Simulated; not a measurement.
# Step by step: MnSe, atoms shaken at random, then relaxed with the cell

Theory: DFT, PBE, all-electron LAPW, scalar-relativistic.

Command: `dft run input.yaml --threads 1 --pin off --max-ram 3072MiB --backend cpu --events-out ev --progress --plain --runs-dir out` The run took about 490 s on 1 thread of a shared machine.

```yaml
crystal:
  lattice:
    - [0.0, 2.72, 2.72]
    - [2.72, 0.0, 2.72]
    - [2.72, 2.72, 0.0]
  atoms:
    - { symbol: Mn, position: [0.02067466, -0.01423719, 0.00692565], spin: 4.0 }
    - { symbol: Se, position: [0.51692446, 0.47984174, 0.5150427] }
magnetization:
  spin_polarized: true
kpoints:
  mp_grid: { grid: [7, 7, 7] }
scf:
  occupations: { method: fermi_dirac, width: 0.05 }
hamiltonian:
  xc: pbe
  pseudopotentials: { kind: all_electron, lapw: { basis_error: 0.001 } }
output:
  forces: true
  stress: true
relax:
  f_tol: 0.01
  max_steps: 80
  cell: {}
```

The run is spin-polarised from parallel moments and ends with 4.65 μB in the cell; other orders may lie lower.

The cell comes from COD entry 1010116, which wasn't checked; take it as a given geometry. It differs from other determinations. The listed cell was then made from it by scaling, straining or moving an atom.

Each frame lists the cell vectors (Å), then Cartesian positions (Å) and forces (eV/Å). Free energies count from the first step, -97654.4509 eV.

The walk took 4 evaluations in all; steps that aren't listed are left out.

Step 1: E = 0.0 meV, P = -1.50 GPa

```
cell 0.0000 2.7200 2.7200 2.7200 0.0000 2.7200 2.7200 2.7200 0.0000
Mn   -0.0199    0.0751    0.0175     0.014   0.029  -0.064
Se    2.7061    2.8070    2.7112    -0.014  -0.029   0.064
```

Task: How does the relaxation end?

Result: It converges, with a = 3.810 Å, b = 3.810 Å, c = 3.811 Å, α = 60.00°, β = 60.00°, γ = 60.00° for the cell as listed; within 0.05 Å it has space group Fm-3m; smaller departures are within what the tolerances leave open. The last solve (on a basis chosen afresh for the final cell, so its energy is not quite comparable) gives E = -6.3 meV, P = 0.04 GPa:
```
cell 0.0000 2.6945 2.6943 2.6945 0.0000 2.6943 2.6945 2.6945 0.0000
Mn   -0.0171    0.0795    0.0059     0.002   0.004  -0.009
Se    2.6781    2.7755    2.6970    -0.002  -0.004   0.009
```
